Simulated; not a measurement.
# TiNCl (Pmmn): relaxation of cell and atoms with PBEsol

Aim: the relaxation of cell and atoms of TiNCl with PBEsol.

All numbers are computed with an electronic-structure code; they aren't measurements. Logs are shortened: lines on timing, memory, paths and dates and some standing lists are left out, and cuts for length are marked.

## 1. The crystal as given

The structure is orthorhombic, space group Pmmn (No. 59). Conventional cell: a = 3.258 Å, b = 3.937 Å, c = 7.803 Å, α = 90.00°, β = 90.00°, γ = 90.00°. Ti (site symmetry mm2) has 4 N at 2.01 Å as nearest neighbours. Cl (site symmetry mm2) is surrounded by 2 Ti at 2.42 Å. N (site symmetry mm2) has 4 Ti at 2.01 Å as nearest neighbours.

## 2. Relaxation of cell and atoms, PBEsol

Input file input.yaml:

```yaml
crystal:
  lattice:
    - [3.258, 0.0, 0.0]
    - [0.0, 3.937, 0.0]
    - [0.0, 0.0, 7.803]
  atoms:
    - { symbol: Ti, position: [0.5, 0.0, 0.9] }
    - { symbol: Ti, position: [0.0, 0.5, 0.1] }
    - { symbol: Cl, position: [0.0, 0.0, 0.67] }
    - { symbol: Cl, position: [0.5, 0.5, 0.33] }
    - { symbol: "N", position: [0.0, 0.0, 0.05] }
    - { symbol: "N", position: [0.5, 0.5, 0.95] }
hamiltonian:
  xc: pbesol
  pseudopotentials: { kind: paw }
kpoints:
  mp_grid: { grid: [8, 7, 4] }
scf:
  occupations: { method: fermi_dirac, width: 0.05 }
output:
  forces: true
  stress: true
  eigenvalues: true
  write_density: true
  write_potential: true
  elf: true
  volumetric_format: npy
relax:
  f_tol: 0.01
  max_steps: 40
  cell: { stress_tol: 0.05 }
```

Potentials or basis: built-in PAW.

The run is started by

```
> dft run input.yaml --threads 2 --pin off --max-ram 5632MiB --backend cpu --events-out ev --progress --plain --runs-dir out
```

What it wrote:

```text
Warning: RAYON_NUM_THREADS=2 ignored (pool sized by the plan → 2); use --threads N
Engine: dft, aarch64-unknown-linux-gnu
Pseudopotentials: kind: paw
Pseudopotential: Ti, paw, valence charge 12, recommended cutoff 420 eV (normal), Ti.paw
Pseudopotential: Cl, paw, valence charge 7, recommended cutoff 420 eV (normal), Cl.paw
Pseudopotential: N, paw, valence charge 5, recommended cutoff 420 eV (normal), N.paw
Functional definition: PBEsol
  exchange = pbesol_x
  correlation = pbesol_c
Crystal: 6 atoms, lattice volume = 100.087 Å³
Basis set: ecut = 420 eV, 1977 PW (Γ), exchange–correlation on 48×54×108 points (8 copies of the dense FFT grid, shifted against one another)
Bands: 30, of which v1, the nominal top of the filled ones, is band 24 counted from 1 (23 counted from 0)
Symmetry: 8 space group operations
Space group: Pmmn (ITA 59), of the structure as read, at distance tolerance 4.6e-5 Å
k-points: 60 of 224
Non-local potential: Ti, projectors of the file, l = 0: 3, l = 1: 2, l = 2: 3, l = 3: 1
Non-local potential: Cl, projectors of the file, l = 0: 2, l = 1: 2, l = 2: 2
Non-local potential: N, projectors of the file, l = 0: 2, l = 1: 2, l = 2: 1
PAW form: soft (Blöchl's): semilocal exchange-correlation on the pseudo side does not see the compensation charge
PAW frozen core: Ti, regenerated for the run's functional, and the local potential with it (the file was generated under x = pbe(κ = 0.804, μ = 0.2195149727645171), c = pbe(β = 0.06672455060314922))
PAW frozen core: Cl, regenerated for the run's functional, and the local potential with it (the file was generated under x = pbe(κ = 0.804, μ = 0.2195149727645171), c = pbe(β = 0.06672455060314922))
PAW frozen core: N, regenerated for the run's functional, and the local potential with it (the file was generated under x = pbe(κ = 0.804, μ = 0.2195149727645171), c = pbe(β = 0.06672455060314922))
PAW one-centre angular grid: Ti, 590 points (default); XC on 64 Gauss nodes
PAW one-centre angular grid: Cl, 110 points (default); XC on 64 Gauss nodes
PAW one-centre angular grid: N, 110 points (default); XC on 64 Gauss nodes
Initial density: superposition of atomic densities (neutral atoms: chi_scale 0, normalization atom), corrected by the library's trained network
Initial wavefunctions: pseudopotential atomic-orbital guess
Functional: x = pbesol(κ = 0.804, μ = 0.12345679012345678), c = pbesol(β = 0.046)
SCF iter   1: F=—  HF=-7836.161522 eV  |F-HF|=—  |Δ(HF+E_count)|=         —  Δρ=7.75e-3  dr2=7.01e-2  ethr=1.77e-3  ⟨swp⟩=6.0  Hψ=7814  notcnv=0
preconditioner: auto → Resta (q_TF=auto, 2.414 Å⁻¹)  ε∞=7.9  [insulator: Δε(μ)=0.496 eV  Ē_g=8.015 eV  σ=0.050 eV  W_gap=0.99  n_scr=20 (ndim 8)  ℏωp=21.0 eV  f_vac=0.109  D(μ)=0.01/eV (n_scr^D=0)  ε∞_Penn≈7.9]
SCF iter   2: F=—  HF=-7836.148992 eV  |F-HF|=—  |Δ(HF+E_count)|=   1.25e-2  Δρ=4.01e-3  dr2=1.75e-2  ethr=1.46e-4  ⟨swp⟩=2.0  Hψ=3278  notcnv=0  defer=39
SCF iter   3: F=—  HF=-7836.146406 eV  |F-HF|=—  |Δ(HF+E_count)|=   2.59e-3  Δρ=2.13e-3  dr2=5.29e-3  ethr=3.65e-5  ⟨swp⟩=2.3  Hψ=3004  notcnv=0  defer=39
SCF iter   4: F=—  HF=-7836.145706 eV  |F-HF|=—  |Δ(HF+E_count)|=   7.00e-4  Δρ=5.36e-4  dr2=2.62e-4  ethr=1.10e-5  ⟨swp⟩=2.0  Hψ=2592  notcnv=0  defer=39
SCF iter   5: F=—  HF=-7836.145792 eV  |F-HF|=—  |Δ(HF+E_count)|=   8.64e-5  Δρ=1.07e-4  dr2=1.59e-5  ethr=5.46e-7  ⟨swp⟩=2.0  Hψ=2563  notcnv=0  defer=39
SCF iter   6: F=—  HF=-7836.145800 eV  |F-HF|=—  |Δ(HF+E_count)|=   7.60e-6  Δρ=4.62e-5  dr2=2.84e-6  ethr=3.30e-8  ⟨swp⟩=2.0  Hψ=2654  notcnv=0  defer=39
SCF iter   7: F=—  HF=-7836.145802 eV  |F-HF|=—  |Δ(HF+E_count)|=   2.01e-6  Δρ=1.42e-5  dr2=4.17e-7  ethr=5.92e-9  ⟨swp⟩=2.0  Hψ=2518  notcnv=0  defer=39
SCF iter   8: F=-7836.145802 eV  HF=-7836.145802 eV  |F-HF|=1.76e-8  |Δ(HF+E_count)|=   2.00e-7  Δρ=4.67e-6  dr2=3.06e-8  ethr=2.08e-10  ⟨swp⟩=11.2  Hψ=12079  notcnv=0
SCF 1 converged in 8 iterations: F = -7836.145802 eV  dr2 = 3.06e-8
relax step   1: F+E_penalty+E_count = -7836.14580194 eV  Δ(F+E_penalty+E_count) = +0.000e0 eV  max|allowed force component| = 6.754e-1 eV/Å  Δτ_max = 0.0000 Å  P = -1.635 GPa  Ω = 100.087 Å³  (8 SCF iters, dr2 threshold 1.00e-7 eV, accepted)
Crystal: 6 atoms, lattice volume = 100.983 Å³
Basis set: ecut = 420 eV, 2005 PW (Γ), exchange–correlation on 48×54×108 points (8 copies of the dense FFT grid, shifted against one another)
Initial density: handed on by an earlier stage of this run
Initial wavefunctions: those handed on with the density
iter 1 solved again at ethr=4.85e-5 eV; its pass at ethr=3.10e-3 eV (dr2=2.33e-2 eV) is discarded
SCF iter   1: F=—  HF=-7836.176171 eV  |F-HF|=—  |Δ(HF+E_count)|=         —  Δρ=4.15e-3  dr2=2.23e-2  ethr=4.85e-5  ⟨swp⟩=1.8  Hψ=10407  notcnv=0
preconditioner: auto → Resta (q_TF=auto, 2.410 Å⁻¹)  ε∞=7.6  [insulator: Δε(μ)=0.556 eV  Ē_g=8.142 eV  σ=0.050 eV  W_gap=0.99  n_scr=22 (ndim 8)  ℏωp=20.9 eV  f_vac=0.122  D(μ)=0.01/eV (n_scr^D=0)  ε∞_Penn≈7.6]
SCF iter   2: F=—  HF=-7836.172765 eV  |F-HF|=—  |Δ(HF+E_count)|=   3.41e-3  Δρ=2.33e-3  dr2=6.49e-3  ethr=4.65e-5  ⟨swp⟩=2.0  Hψ=2401  notcnv=0
SCF iter   3: F=—  HF=-7836.172006 eV  |F-HF|=—  |Δ(HF+E_count)|=   7.59e-4  Δρ=1.57e-3  dr2=3.40e-3  ethr=1.35e-5  ⟨swp⟩=2.0  Hψ=2934  notcnv=0
SCF iter   4: F=—  HF=-7836.171474 eV  |F-HF|=—  |Δ(HF+E_count)|=   5.32e-4  Δρ=3.48e-4  dr2=2.48e-4  ethr=7.08e-6  ⟨swp⟩=2.0  Hψ=2456  notcnv=0
[... 66 lines left out ...]
SCF iter   8: F=-7836.177857 eV  HF=-7836.177857 eV  |F-HF|=5.31e-9  |Δ(HF+E_count)|=   7.18e-8  Δρ=2.00e-6  dr2=4.20e-9  ethr=1.53e-10  ⟨swp⟩=9.1  Hψ=11462  notcnv=0
SCF 7 converged in 8 iterations: F = -7836.177857 eV  dr2 = 4.20e-9
relax step   7: F+E_penalty+E_count = -7836.17785731 eV  Δ(F+E_penalty+E_count) = +3.609e-4 eV  max|allowed force component| = 2.012e-2 eV/Å  Δτ_max = 0.0187 Å  P = +0.059 GPa  Ω = 103.469 Å³  energy of the carried Pulay correction = -1.001e-3 eV  (8 SCF iters, dr2 threshold 7.36e-8 eV, accepted)
Crystal: 6 atoms, lattice volume = 104.322 Å³
Basis set: ecut = 420 eV, 2057 PW (Γ), exchange–correlation on 48×54×120 points (8 copies of the dense FFT grid, shifted against one another)
iter 1 solved again at ethr=2.19e-5 eV; its pass at ethr=3.10e-3 eV (dr2=1.05e-2 eV) is discarded
[... 6 lines left out ...]
SCF iter   6: F=—  HF=-7836.177086 eV  |F-HF|=—  |Δ(HF+E_count)|=   3.06e-5  Δρ=3.18e-5  dr2=1.24e-6  ethr=3.10e-8  ⟨swp⟩=2.0  Hψ=2714  notcnv=0
SCF iter   7: F=—  HF=-7836.177089 eV  |F-HF|=—  |Δ(HF+E_count)|=   2.92e-6  Δρ=1.05e-5  dr2=1.52e-7  ethr=2.58e-9  ⟨swp⟩=2.0  Hψ=2747  notcnv=0
SCF iter   8: F=-7836.177089 eV  HF=-7836.177089 eV  |F-HF|=5.03e-9  |Δ(HF+E_count)|=   8.89e-8  Δρ=2.09e-6  dr2=4.65e-9  ethr=1.03e-10  ⟨swp⟩=9.3  Hψ=11607  notcnv=0
SCF 8 converged in 8 iterations: F = -7836.177089 eV  dr2 = 4.65e-9
relax step   8: F+E_penalty+E_count = -7836.17708902 eV  Δ(F+E_penalty+E_count) = +7.683e-4 eV  max|allowed force component| = 1.884e-3 eV/Å  Δτ_max = 0.0202 Å  P = -0.004 GPa  Ω = 104.322 Å³  energy of the carried Pulay correction = -2.092e-3 eV  (8 SCF iters, dr2 threshold 4.95e-8 eV, accepted)
iter 1 solved again at ethr=7.31e-8 eV; its pass at ethr=3.10e-3 eV (dr2=3.51e-5 eV) is discarded
SCF iter   1: F=—  HF=-7836.179187 eV  |F-HF|=—  |Δ(HF+E_count)|=         —  Δρ=1.30e-4  dr2=1.24e-6  ethr=7.31e-8  ⟨swp⟩=3.9  Hψ=13118  notcnv=0
preconditioner: auto → Resta (q_TF=auto, 2.397 Å⁻¹)  ε∞=7.4  [insulator: Δε(μ)=0.528 eV  Ē_g=8.120 eV  σ=0.050 eV  W_gap=0.99  n_scr=22 (ndim 8)  ℏωp=20.6 eV  f_vac=0.153  D(μ)=0.01/eV (n_scr^D=0)  ε∞_Penn≈7.4]
SCF iter   2: F=—  HF=-7836.179387 eV  |F-HF|=—  |Δ(HF+E_count)|=   2.00e-4  Δρ=6.62e-5  dr2=4.11e-7  ethr=2.58e-9  ⟨swp⟩=2.0  Hψ=2688  notcnv=0
SCF iter   3: F=—  HF=-7836.179440 eV  |F-HF|=—  |Δ(HF+E_count)|=   5.29e-5  Δρ=2.99e-5  dr2=1.38e-7  ethr=8.56e-10  ⟨swp⟩=2.0  Hψ=2566  notcnv=0
SCF iter   4: F=—  HF=-7836.179451 eV  |F-HF|=—  |Δ(HF+E_count)|=   1.18e-5  Δρ=3.02e-6  dr2=3.11e-9  ethr=2.87e-10  ⟨swp⟩=2.0  Hψ=2631  notcnv=0
SCF iter   5: F=—  HF=-7836.179451 eV  |F-HF|=—  |Δ(HF+E_count)|=   6.32e-8  Δρ=5.26e-7  dr2=4.61e-10  ethr=6.49e-12  ⟨swp⟩=2.0  Hψ=2728  notcnv=0
SCF iter   6: F=—  HF=-7836.179451 eV  |F-HF|=—  |Δ(HF+E_count)|=  7.69e-10  Δρ=1.72e-7  dr2=9.94e-11  ethr=1.00e-12  ⟨swp⟩=2.0  Hψ=2380  notcnv=0
SCF iter   7: F=-7836.179451 eV  HF=-7836.179451 eV  |F-HF|=1.55e-11  |Δ(HF+E_count)|=  1.12e-10  Δρ=4.88e-8  dr2=6.45e-12  ethr=1.00e-12  ⟨swp⟩=6.0  Hψ=8203  notcnv=0
SCF 9 converged in 7 iterations: F = -7836.179451 eV  dr2 = 6.45e-12
relax step   9: F+E_penalty+E_count = -7836.17945133 eV  Δ(F+E_penalty+E_count) = -2.362e-3 eV  max|allowed force component| = 2.047e-3 eV/Å  Δτ_max = 0.0000 Å  P = +0.008 GPa  Ω = 104.322 Å³  stress off target by 4.71e-2 GPa  SCF on the basis re-selected at this cell (its energy is not comparable with the rows above)  (7 SCF iters)
basis re-selected at this cell: Δ(F+E_penalty+E_count) = -2.362e-3 eV, ΔP = +0.012 GPa vs the last step (what re-selecting the basis moved, of the pressure what is left beyond the Pulay correction that the steps carried, after the strain that the cell walked since its last selection, with what the two solves' SCF thresholds leave and, on support functions, any second-order correction that the steps lacked; it is no measure of the basis error at this ecutwfc). This SCF's stress stands 4.71e-2 GPa from its target on what of the cell is left free (relax.cell.stress_tol is 5.00e-2 GPa) and its largest allowed force component is 2.05e-3 eV/Å (relax.f_tol is 1.00e-2 eV/Å): within both
SCF converged after 7 iterations
Free energy (F): -7836.179451 eV
Harris-Foulkes:  -7836.179451 eV  (|F-HF|=1.55e-11)
Internal energy: -7836.179337 eV  (E = F + TS)
E sigma→0 (E₀):  -7836.179394 eV
Entropy (-TS):   -0.000114 eV (-0.019 meV/atom)
Fermi energy:    6.237626 eV
--- Per-component energies (eV) ---
  E_band       = -531.179832
  E_kinetic    = 1128.666540
  E_local      = -5653.913608  (includes V_loc(G=0)·N_el)
  E_nonlocal   = 160.790485
  E_hartree    = 2420.902757
  E_xc         = -526.490276
  E_vxc        = -640.527292  (∫ρ·V_xc dr)
  E_paw        = -3569.647650  (= ΣΔE_a)
  E_vpaw       = -368.002268  (= ΣTr[D̂ρ^β])
  E_aug_tail   = 0.000681  (compensation charges beyond the density's cutoff)
  E_ewald      = -1796.980097
  E_core_change = 0.491830  (= ΣΔE_core)
  E_smearing   = -0.000114  (= −TS)
  E_closure    = -0.000000  (closes the sum)
  Σ components = -7836.179451   (vs F -7836.179451, Δ=0.00e0)
--- Forces (eV/Å), atoms counted from 1 ---
  atom   1  Ti     0.00000000    -0.00000000     0.00113010
  atom   2  Ti     0.00000000     0.00000000    -0.00113010
  atom   3  Cl     0.00000000     0.00000000     0.00044512
  atom   4  Cl     0.00000000    -0.00000000    -0.00044512
  atom   5  N      0.00000000    -0.00000000    -0.00204728
  atom   6  N      0.00000000     0.00000000     0.00204728
  max |Σ_I F_I| component: 4.34e-19 eV/Å
--- Stress (GPa, compression-positive) ---
       -0.009311      -0.000000      -0.000000
       -0.000000      -0.014336      -0.000000
       -0.000000      -0.000000       0.047113
  P = ⅓ Tr σ = 0.0078 GPa (0.078 kbar)
--- Band table (eV; the first three rows and the last of 60) ---
  k-point 0: bands = ["-51.0548", "-50.9740", "-27.5312", "-27.5266", "-27.3877", "-27.3689", "-27.2487", "-27.2221", "-9.4049", "-8.8619", "-8.2111", "-7.3094", "0.8589", "1.4568", "1.7380", "1.8962", "2.9750", "3.2431", "3.5115", "3.6009", "4.0749", "4.1629", "5.0963", "5.9741", "6.5013", "7.7614", "8.0820", "8.2917", "8.3379", "8.8980"]
  k-point 1: bands = ["-51.0548", "-50.9740", "-27.5312", "-27.5266", "-27.3877", "-27.3689", "-27.2487", "-27.2221", "-9.3785", "-8.9180", "-8.1785", "-7.3104", "0.7591", "1.4568", "1.8976", "1.9031", "2.9634", "3.3060", "3.4667", "3.6499", "3.9065", "4.1977", "5.0673", "5.9739", "6.5013", "7.7605", "8.0529", "8.2790", "8.3378", "8.9246"]
  k-point 2: bands = ["-51.0548", "-50.9740", "-27.5312", "-27.5266", "-27.3877", "-27.3689", "-27.2487", "-27.2221", "-9.3462", "-8.9769", "-8.1490", "-7.3114", "0.6801", "1.4567", "1.8989", "2.0518", "2.9520", "3.4387", "3.4917", "3.6114", "3.6820", "4.2344", "5.0361", "5.9738", "6.5013", "7.7594", "8.0254", "8.2684", "8.3378", "8.9496"]
  k-point 59: bands = ["-50.9991", "-50.9991", "-27.6429", "-27.6429", "-27.4149", "-27.4149", "-27.2665", "-27.2665", "-8.3692", "-8.3692", "-7.0660", "-7.0660", "0.3065", "0.3065", "1.6101", "1.6101", "2.4723", "2.4723", "2.7371", "2.7371", "3.5724", "3.5724", "3.9600", "3.9600", "7.9785", "7.9785", "8.1347", "8.1347", "8.9750", "8.9750"]
--- Relaxed structure (7 steps of the walk, 7 accepted, 2 SCFs on fresh bases) ---
  F+E_penalty+E_count = -7836.17945133 eV   max|allowed force component| = 2.047e-3 eV/Å   (the final SCF, on the basis selected at the relaxed cell)
  cell:  # Å, volume = 104.3215 Å³
    - [3.2345022723084917, -7.432955872888455e-34, 1.435882211255731e-33]
    - [-8.982058708275582e-34, 3.923123060658981, 6.124130937460624e-34]
    - [5.260217861394072e-34, 1.2137819076709488e-33, 8.221186728800642]
  atoms:
    - { symbol: Ti, position: [0.5, 4.276423536147513e-50, 0.9074435198146723] }
    - { symbol: Ti, position: [-6.016004683718722e-34, 0.5000000000000001, 0.09255648018532754] }
    - { symbol: Cl, position: [-2.986553918920742e-34, 4.276423536147513e-50, 0.6858208501900741] }
    - { symbol: Cl, position: [0.5, 0.5000000000000001, 0.31417914980992584] }
    - { symbol: N, position: [9.538285439871619e-34, 2.6727647100921956e-51, 0.04677962790348494] }
    - { symbol: N, position: [0.5, 0.5000000000000001, 0.9532203720965149] }
```

It took 46 s on 2 threads of Arm Neoverse V2, shared host; peak memory 0.48 GiB.

Results:

- Free energy: -7836.1795 eV
- Relaxed volume: 17.39 Å³/atom
- Relaxed cell: a = 3.235 Å, b = 3.923 Å, c = 8.221 Å, α = 90.00°, β = 90.00°, γ = 90.00°
- Space group after relaxing (to 0.05 Å): Pmmn (No. 59)
- Energy gained by relaxing: 5.6 meV/atom
- Ionic steps: 9
- Pressure after relaxing: 0.0 GPa
- Band gap on the k mesh: 0.53 eV, direct

Forces in eV/Å, atoms in the order of the input:
```
Ti   0.000  0.000  0.001
Ti   0.000  0.000 -0.001
Cl   0.000  0.000  0.000
Cl   0.000  0.000  0.000
N    0.000  0.000 -0.002
N    0.000  0.000  0.002
```

The path:
```tsv
step	energy change (eV)	largest force (eV/Å)	volume (Å³)
1	0.0000	0.6754	100.09
2	-0.0257	0.1532	100.98
3	-0.0276	0.0332	102.25
4	-0.0278	0.0294	102.49
5	-0.0277	0.0053	102.65
6	-0.0324	0.0050	102.65
7	-0.0321	0.0201	103.47
8	-0.0313	0.0019	104.32
9	-0.0336	0.0020	104.32
```

Final structure:
```xyz
6
Lattice="3.2345 0.0000 0.0000 0.0000 3.9231 0.0000 0.0000 0.0000 8.2212" Properties=species:S:1:pos:R:3 pbc="T T T"
Ti    1.6173    0.0000    7.4603
Ti    0.0000    1.9616    0.7609
Cl    0.0000    0.0000    5.6383
Cl    1.6173    1.9616    2.5829
N     0.0000    0.0000    0.3846
N     1.6173    1.9616    7.8366
```

Levels at points of the mesh, in eV from the valence-band top:
```tsv
k point	band 22	band 23	band 24	band 25	band 26	band 27
(0.00, 0.00, 0.00)	-1.81	-0.88	0.00	0.53	1.79	2.11
(0.00, 0.00, -0.50)	-1.74	-0.94	0.00	0.53	1.79	2.05
(-0.50, 0.00, 0.00)	-1.70	-1.30	-1.30	2.01	2.01	2.08
(-0.50, 0.00, -0.50)	-1.70	-1.32	-1.32	1.98	1.98	2.08
```

Caveat: odd divisions of the mesh miss points on the zone boundary, where band edges often lie, so the gap on the mesh can be too wide; the plane-wave basis is chosen anew once the cell has moved, so the energies of steps on either side of that aren't comparable; this functional lacks dispersion, which binds the layers, so the pressure and a relaxed spacing across them are unreliable; the PAW data sets come from PBE, with cores solved anew for the run's functional, which leaves a small shift of forces and pressure.

## 3. For comparison

An earlier run on the cell as given: functional PBEsol; potentials or basis built-in PAW; cutoff 420 eV (not typed: the program's choice for these potentials); k mesh 8 × 7 × 4; occupations fermi-dirac, width 0.05 eV; no spin polarisation.

* Pressure: -1.6 GPa
* Largest force: 0.675 eV/Å
* Band gap on the k mesh: 0.56 eV, direct
